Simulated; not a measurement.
# AlPd: two-dimensional strain map

These are results of DFT PBE, scalar-relativistic, plane waves, PAW, not measurements. Cutoff 420 eV, Γ-centred 16×16×16 k-points, Gaussian smearing of 0.15 eV. No spin polarisation. Energies are free energies at this smearing, counted from the undisturbed cell; pressure is positive in compression.

The starting cell (as given, not relaxed at this level; it stands at 4.1 GPa, and it needn't be the usual structure):

```
Al Pd
1.0
     3.05053    0.00000    0.00000
     0.00000    3.05053    0.00000
     0.00000    0.00000    3.05053
Al Pd
1 1
Cartesian
  0.0000 0.0000 0.0000
  1.5253 1.5253 1.5253
```

The cell is strained by p along both x and y and by q along z, fractional coordinates fixed. Points are written (p, q).

Energy above the undisturbed cell in meV/atom (a dash: not computed):

```
 p \ q  -0.050  -0.025  0.000  0.025  0.050
-0.050   260.0   185.7  129.2      ?      ?
-0.025   124.3       –   39.8      –    9.3
 0.000    45.6    15.4    0.0   -3.7    2.6
 0.025    13.1       –    0.4      –      –
 0.050       ?       –   33.6      –      ?
```

Fill in the withheld energies.

(-0.050, 0.025): 87.8; (-0.050, 0.050): 58.8; (0.050, -0.050): 18.3; (0.050, 0.050): 87.8.

Timing: 18 of the runs behind this (PBE single point; inputs of 2 atoms) took 1.5 to 5.2 s of wall time each (median 3.7 s), on one thread (processor not recorded). The program was a development build.
